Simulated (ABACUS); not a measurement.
Crystal: RbCl.

```
Rb Cl
1.0
     0.00000    3.27400    3.27400
     3.27400    0.00000    3.27400
     3.27400    3.27400    0.00000
Rb Cl
1 1
Direct
  0.00000 0.00000 0.00000
  0.50000 0.50000 0.50000
```

```yaml
Program: ABACUS 3.10.1
Task: single point
Functional: PBE
Potentials_or_basis: PseudoDojo NC SR 0.4.1 PBE standard
Cutoff: 1361 eV
Density_cutoff: 5442 eV
Basis: DZP LCAO (the cutoffs set its grid)
k_mesh: 7 × 7 × 7
Occupations: fermi-dirac, width 0.05 eV
Spin: no spin polarisation
```

On this cell: pressure 1.2 GPa; largest force zero by symmetry; band gap on the k mesh 5.17 eV, direct.

The same run follows on a disturbed copy (atoms moved at random, drawn with an rms of 0.05 Å):

```xyz
2
Lattice="0.0000 3.2740 3.2740 3.2740 0.0000 3.2740 3.2740 3.2740 0.0000" Properties=species:S:1:pos:R:3 pbc="T T T"
Rb    0.0263   -0.0189   -0.0320
Cl    3.2846    3.2465    3.2184
```

What changes?

The energy moves by +0.3 meV/atom; pressure 1.3 GPa; largest force 0.044 eV/Å; band gap on the k mesh 5.17 eV, direct.

Forces in eV/Å, atoms in the order of the input:
```
Rb  -0.023 -0.013 -0.035
Cl   0.023  0.013  0.035
```

Caveats: the atomic orbitals were generated for these runs and aren't a published set; the basis of atomic orbitals isn't converged, which shifts pressures, moduli and gaps.

Timing: of two timed runs behind this (PBE single point; inputs of 2 atoms), the shorter took 5.3 s of wall time and the longer 7.4 s, on 4 MPI ranks of Intel Xeon Platinum 8581C (Emerald Rapids). Launch command: `OMP_NUM_THREADS=1 mpirun -np 4 abacus > log`. The hosts were shared with other jobs.
